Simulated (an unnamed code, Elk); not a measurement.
Code against code: YTl (Pm-3m)

```
Y Tl
1.0
     3.75100    0.00000    0.00000
     0.00000    3.75100    0.00000
     0.00000    0.00000    3.75100
Y Tl
1 1
Direct
  0.50000 0.50000 0.50000
  0.00000 0.00000 0.00000
```

Cell and positions are as listed in the database, not relaxed. Both programs use PBEsol, scalar-relativistic bands, a 8×8×8 mesh for the density and a 12×12×12 mesh for the levels. Elk 11.2.3 with local patches: APW+lo, RKmax 7.5, extra and conduction local orbitals on the fine mesh. The unnamed code: LAPW with a basis error target of 1 meV/atom.

(1) How do the interband spectra along x compare, as means of ε₂ over windows of 3 eV (independent particles; Gaussian lines of σ = 0.15 eV in the unnamed code, Lorentzian lines of half width 0.14 eV in Elk)?

Answers

(1) 

| window (eV) | Elk | unnamed code | unnamed code/Elk |
| --- | --- | --- | --- |
| 3 to 6 | 7.29 | 7.27 | 1.00 |
| 6 to 9 | 2.27 | 2.17 | 0.95 |
| 9 to 12 | 0.84 | 0.75 | 0.90 |
| 12 to 15 | 0.74 | 0.74 | 1.01 |
| 15 to 18 | 0.29 | 0.26 | 0.89 |

Lorentzian tails move some weight between windows, most of all next to a gap or a strong peak.

Limits of these numbers: no spin-orbit coupling on heavy atoms; these sums move with the mesh, by several per cent and more for small sheets; Fermi surface not resolved by the mesh.

Wall times with 2 atoms in the input: PBEsol band structure in the unnamed code, 1.9 min, on one thread of Arm Neoverse V2. The hosts were shared, and the unnamed code was a development build.
